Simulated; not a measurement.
**TlBi₂ (P6/mmm): electronic heat capacity and spin susceptibility from the density of states**

Level of theory: DFT PBE, scalar-relativistic, plane waves, PAW.

Cutoff 420 eV; k points 9×9×12 on the computed 3-atom cell (Γ-centred); Gaussian smearing, width 0.10 eV; no spin polarisation.

Relaxed cell: P6/mmm, a = 5.765 Å, b = 5.765 Å, c = 3.395 Å, α = 90.00°, β = 90.00°, γ = 120.00°, 3 atoms in the primitive cell. Whether it is the stable form of this composition wasn't checked.

The density of states at the Fermi level is 1.633 states/eV in the cell of 3 atoms (1 formula unit; both spins, tetrahedra on a 14×14×18 mesh).

What Sommerfeld coefficient and Pauli susceptibility does this give?

Per formula unit N(E_F) = 1.633 states/eV. γ = (π²/3) k_B² N(E_F) N_A = 2.357 mJ/(mol K²) per state/eV, so γ = 3.8 mJ/(mol K²), a mole of formula units. χ_P = μ_B² N(E_F) N_A = 3.23×10⁻⁵ emu/mol per state/eV gives 5.3×10⁻⁵ emu/mol. This is the bare band result: a measured γ of the same phase is as a rule larger by a factor 1 + λ from phonons and spin fluctuations, the spin part of χ is larger by the Stoner factor, and a measured χ also holds orbital and core terms. N(E_F) at one energy is sensitive to the mesh where the density of states has sharp peaks.

Spin-orbit coupling is left out, which matters for the bands of heavy elements.

Time and hardware: the PBE single point behind this (3 atoms in its input) took 48 s of wall time on one thread (processor not recorded). The program was a development build.
